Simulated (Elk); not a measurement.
An Elk run on SmCd with settings drawn from a wide range, so not all are converged; totals and levels move with the basis, and no second program has checked them. All numbers below come from Elk 11.2.3 with local patches, DFT, revPBE, all-electron APW+lo, Dirac cores, scalar-relativistic bands. Elk's input is in atomic units.

Command: `OMP_NUM_THREADS=1 elk` The run took 5.4 min on 1 thread of Arm Neoverse N1 (shared host), peak memory 0.12 GiB.

```
tasks
  0
  110
  115
  15
  10

xctype
  21

rgkmax
  8.5

gmaxvr
  12

lmaxapw
  12

lmaxo
  8

lmaxi
  4

nrmtscf
  1

nempty
  8

epspot
  1e-06

epsengy
  0.0001

maxscl
  60

swidth
  0.001

stype
  0

lradstp
  4

mixtype
  3

hmaxvr
  6

reducebf
  0.5

spinpol
  .true.

tforce
  .true.

sppath
  './'

avec
  7.07832921639 0.00000000000 0.00000000000
  0.00000000000 7.07832921639 0.00000000000
  0.00000000000 0.00000000000 7.07832921639

atoms
  2
  'Sm.in'
  1
  0.500000000000 0.500000000000 0.500000000000   0.000 0.000 -2.000
  'Cd.in'
  1
  0.000000000000 0.000000000000 0.000000000000   0.000 0.000 0.000

ngridk
  7 7 7

wplot
  120 100 1
  -0.55 0.3
```

Muffin-tin radii in the species files: Sm 2.38, Cd 2.21 bohr.

The geometry is COD entry 1524567, unchecked; take it as a test cell. The listed cell was then made from it by scaling, straining or moving an atom.

Q: What does the run give?

A: It did not converge (60 SCF iterations).
```
Warning(gndstate): failed to reach self-consistency after 60 loops
```
